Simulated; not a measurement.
O2 on a (100) slab of GaN (P6_3mc (No. 186)), 6 planes, outer planes GaN (top) and GaN (bottom), its top face closed with OH (H on the anions), its bottom face closed with H, 1 a cell of 33.3 Å², relaxed and still whole (its atoms last):

```yaml
crystal:
  lattice:
    - [6.39313, 0.00000, 0.00000]
    - [0.00000, 5.20857, 0.00000]
    - [0.00000, 0.00000, 28.12615]
  atoms:
    - { symbol: Ga, position: [0.50000, 0.00081, 0.33648] }
    - { symbol: Ga, position: [0.00000, 0.00081, 0.33648] }
    - { symbol: N, position: [0.50000, 0.62419, 0.33648] }
    - { symbol: N, position: [0.00000, 0.62419, 0.33648] }
    - { symbol: Ga, position: [0.75000, 0.50081, 0.36929] }
    - { symbol: Ga, position: [0.25000, 0.50081, 0.36929] }
    - { symbol: N, position: [0.75000, 0.12419, 0.36929] }
    - { symbol: N, position: [0.25000, 0.12419, 0.36929] }
    - { symbol: Ga, position: [0.75000, 0.00081, 0.43490] }
    - { symbol: Ga, position: [0.25000, 0.00081, 0.43490] }
    - { symbol: N, position: [0.75000, 0.62419, 0.43490] }
    - { symbol: N, position: [0.25000, 0.62419, 0.43490] }
    - { symbol: Ga, position: [0.00001, 0.49964, 0.46817] }
    - { symbol: Ga, position: [0.50004, 0.49953, 0.46804] }
    - { symbol: N, position: [0.00004, 0.12320, 0.46833] }
    - { symbol: N, position: [0.50002, 0.12327, 0.46825] }
    - { symbol: Ga, position: [0.00005, 0.99741, 0.53358] }
    - { symbol: Ga, position: [0.50017, 0.99731, 0.53345] }
    - { symbol: N, position: [0.00016, 0.62319, 0.53371] }
    - { symbol: N, position: [0.50015, 0.62327, 0.53336] }
    - { symbol: Ga, position: [0.25108, 0.50620, 0.56742] }
    - { symbol: Ga, position: [0.75013, 0.50654, 0.56759] }
    - { symbol: N, position: [0.25011, 0.12943, 0.56519] }
    - { symbol: N, position: [0.74989, 0.12947, 0.56518] }
    - { symbol: H, position: [0.50001, 0.09689, 0.28321] }
    - { symbol: H, position: [0.99999, 0.09687, 0.28320] }
    - { symbol: H, position: [0.50000, 0.55718, 0.30224] }
    - { symbol: H, position: [0.99999, 0.55723, 0.30224] }
    - { symbol: O, position: [0.27698, 0.64694, 0.62736] }
    - { symbol: O, position: [0.76626, 0.64746, 0.62755] }
    - { symbol: H, position: [0.14650, 0.63209, 0.64502] }
    - { symbol: H, position: [0.62901, 0.63894, 0.64271] }
    - { symbol: H, position: [0.25231, 0.04964, 0.59877] }
    - { symbol: H, position: [0.75094, 0.04878, 0.59870] }
    - { symbol: O, position: [0.02919, 0.15109, 0.68416] }
    - { symbol: O, position: [0.84871, 0.13923, 0.69781] }
```

These are results of DFT PBE+D3(BJ), scalar-relativistic, plane waves, PAW, not measurements. Settings: cutoff 420 eV, Γ-centred mesh 3×3×1 on the computed 36-atom cell, Gaussian smearing of 0.05 eV; collinear spin. The cell repeats along c with a dipole correction in the vacuum.

It binds with 0.13 eV a molecule against the clean slab and the free molecule (no zero-point or thermal terms); its shortest contact is O–H 2.84 Å. Take first-order desorption with no barrier to adsorption, no reaction on the face and an assumed prefactor of 10^13 s⁻¹.

Problem. How long does a molecule stay at 400 K?

Solution. τ = ν⁻¹·exp(E/k_BT) with k_BT = 0.0345 eV: E/k_BT = 3.8, so τ ≈ 4×10^-12 s. At about one hit a site a second (10⁻⁶ mbar) the coverage is near τ × 1 s⁻¹, so a layer needs more than atmospheric pressure.

Problem. Where does its peak lie in a desorption experiment heated at 5 K/s?

Solution. The peak obeys E/(k_B·T_p²) = (ν/β)·exp(−E/k_BT_p). Solving gives T_p ≈ 52 K (E/k_BT_p = 28.9). An error of 0.1 eV in E moves it by about 40 K, and larger molecules have larger prefactors, which lowers it.

Problem. Is this physisorption or chemisorption?

Solution. The tightest contact, O–Ga 4.03 Å, is 2.14 times the sum of covalent radii, and deformation and lateral interaction add up to 0.00 eV; under 0.01 e cross the plane between them. This is physisorption.

Wall times, where recorded: PBE+D3(BJ) cell relaxation (4 atoms), 4.7 s on 8 threads; PBE+D3(BJ) single point (3 runs, 2 to 36 atoms), 2.5 to 39 s each on 8 threads; PBE+D3(BJ) relaxation (4 runs, 2 to 36 atoms), 86 s to 13 min each on 1 to 8 threads. They ran on Arm Neoverse V2 or Intel Xeon 6975P-C (Granite Rapids), where recorded. Launch command of the longest: `dft run input.yaml --threads 8 --pin off --max-ram 20480MiB --backend cpu --events-out ev --progress --plain --runs-dir out`. This isn't a like-for-like benchmark. Some hosts were shared, so the times are rough. The program was a development build.
